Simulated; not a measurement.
Take a crystal in which Al has been replaced by Ga on all its sites, with the cell rescaled by a rough guess (in some cases also distorted within its space group) and nothing relaxed:

```cif
data_structure
_symmetry_space_group_name_H-M 'P 1'
_symmetry_Int_Tables_number 1
_cell_length_a 3.0574
_cell_length_b 3.0574
_cell_length_c 3.0574
_cell_angle_alpha 90.000
_cell_angle_beta 90.000
_cell_angle_gamma 90.000
_cell_volume 28.58
loop_
_atom_site_label
_atom_site_type_symbol
_atom_site_fract_x
_atom_site_fract_y
_atom_site_fract_z
_atom_site_occupancy
Ga1 Ga 0.00000 0.00000 0.00000 1
Ir1 Ir 0.50000 0.50000 0.50000 1
```

All numbers below come from DFT PBE, scalar-relativistic, plane waves, PAW.

Cutoff 420 eV; k points 14×14×14 on the computed 2-atom cell (Γ-centred); Gaussian smearing, width 0.10 eV; no spin polarisation.

Problem. Will this cell want to expand or contract, and how hard?

Solution. The pressure is -0.2 GPa (positive in compression), so the cell would hardly change its volume.

Problem. Is it a metal on this mesh?

Solution. Yes, a band crosses the Fermi level.

Problem. What is its energy against the elements in their standard states?

Solution. -0.362 eV/atom at this unrelaxed geometry, with the elements in the same functional.

Spin-orbit coupling is left out, which matters for the bands of heavy elements.

Time and hardware: 3 timed runs behind this took 3.8 to 28 s of wall time each, on 1 to 2 threads (processor not recorded). For example: PBE single point, 3.8 s on one thread. The program was a development build.
